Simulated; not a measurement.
Al5C3N: ²⁷Al NMR of the central transition

Cell: an entry of the Crystallography Open Database (COD), ions relaxed with PBE at fixed cell.

Space group P6_3mc (No. 186); a = 3.2810, c = 21.6700 Å, γ = 120.00°.

```csv
site,Wyckoff,site symmetry,x,y,z
Al1,2a,3m.,0.0000,0.0000,0.1591
Al3,2b,3m.,0.3333,0.6667,0.2626
Al5,2b,3m.,0.3333,0.6667,0.0446
Al7,2a,3m.,0.0000,0.0000,0.3476
Al9,2b,3m.,0.3333,0.6667,0.4528
C11,2a,3m.,0.0000,0.0000,0.0020
C13,2a,3m.,0.0000,0.0000,0.2489
C15,2b,3m.,0.3333,0.6667,0.3657
N,2b,3m.,0.3333,0.6667,0.1297
```

One atom of each set is listed.

Level of theory: DFT, PBE, plane waves and PAW, scalar-relativistic, 420 eV cutoff, Γ-centred 10×10×2 k-points, Fermi–Dirac smearing 0.02 eV.

²⁷Al has I = 5/2 and Q = 146.6 mb (Pyykkö 2018); at 14.1 T its Larmor frequency is ν₀ = 156.6 MHz. Only the quadrupole interaction is simulated: positions count from each site's isotropic chemical shift, and J coupling is left out, as are shift anisotropy and dipolar coupling, which fast spinning averages.

Question: What does the ²⁷Al spectrum (fast magic-angle spinning) show for each site?

Answer: 

```
site                             first shell  C_Q (MHz)     η  P_Q (MHz)  δ_QIS (ppm)  breadth (kHz)
 Al1            1 C at 1.95 Å, 3 N at 2.00 Å      -7.71  0.00       7.71        -14.6           4.88
 Al3  4 C at 1.92–2.24 Å; also 1 N at 2.88 Å       22.8  0.00       22.8         -127           42.6
 Al5            1 N at 1.84 Å, 3 C at 2.11 Å      -11.8  0.00       11.8        -34.1           11.4
 Al7  4 C at 1.93–2.14 Å; also 1 C at 3.35 Å       14.9  0.00       14.9        -54.0           18.1
 Al9                      4 C at 1.89–2.17 Å      -16.5  0.00       16.5        -66.7           22.4
```

δ_QIS = −(ν_Q²/30ν₀²)[I(I+1) − 3/4](1 + η²/3) × 10⁶ ppm with ν_Q = 3|C_Q|/[2I(2I−1)]; it falls as 1/B₀² in ppm, and the breadth as 1/B₀ in kHz.

The broadest static pattern spans 104 kHz. The table holds for spinning faster than that; slower spinning leaves sidebands.

An axis of threefold or higher order runs through Al1, Al3, Al5, Al7 and Al9, so V_zz lies along it and η is zero.

The relaxation (6 steps) took 74 s of wall time (74 s of CPU time) and 0.64 GiB at its peak, on 1 thread of Intel Xeon Platinum 8488C (Sapphire Rapids) (x86_64; 4 cores open to the job, memory cap 3.0 GiB, no GPU), a shared host with a load of 0.5 a core.
